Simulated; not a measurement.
Stiffness of compounds in space group F-43m

All numbers below come from DFT, PBE, all-electron LAPW, scalar-relativistic.

All compounds have space group F-43m with 2 atoms in the primitive cell. V0, B0 and B0′ come from third-order Birch–Murnaghan fits to pressures at five volumes, with shape and internal coordinates held; prototypes and MP cells needn't be known phases. Spin-polarised runs start from parallel moments; other orders may lie lower.

Where the f shell is localised, expect the real compound to differ from this run without U.

No spin–orbit coupling, which matters for the heavy atoms here.

KF: K 4a (0.000 0.000 0.000), F 4d (0.250 0.250 0.750); zincblende type, relaxed by us; 11×11×11 mesh, smearing 0.05 eV; no spin
EuO: Eu 4a (0.000 0.000 0.000), O 4d (0.250 0.250 0.750); zincblende type, relaxed by us; 11×11×11 mesh, smearing 0.08 eV; polarised, ending at 7.0 μB
GaSb: Ga 4a (0.000 0.000 0.000), Sb 4d (0.250 0.250 0.750); zincblende type, relaxed by us; 9×9×9 mesh, smearing 0.08 eV; no spin
InH: In 4a (0.000 0.000 0.000), H 4d (0.250 0.250 0.750); zincblende type, relaxed by us; 14×14×14 mesh, smearing 0.05 eV; no spin
AgBr: Ag 4a (0.000 0.000 0.000), Br 4d (0.250 0.250 0.750); zincblende type, relaxed by us; 10×10×10 mesh, smearing 0.05 eV; no spin
ZnS: Zn 4a (0.000 0.000 0.000), S 4c (0.250 0.250 0.250); COD 9000107, reported; 9×9×9 mesh, smearing 0.01 eV; no spin

```
compound  V0 (Å³/atom)  B0 (GPa)  B0′  cell moment (μB)
      KF         26.35        20  4.6                 –
     EuO             ?         ?  4.4               7.0
    GaSb         30.00        45  4.7                 –
     InH         17.72        26  5.8                 –
    AgBr         31.44        28  5.2                 –
     ZnS             ?        69  4.4                 –
```

What belongs in the row "EuO", column "B0 (GPa)"?

73.

Fill in "V0 (Å³/atom)" for the row "ZnS".

20.17.

Fill in "V0 (Å³/atom)" for the row "EuO".

20.44.

Timing: 30 timed runs behind this (inputs of 2 atoms) took 15 s to 2.3 min of wall time each (median 26 s), on one thread (processor not recorded). The program was a development build.
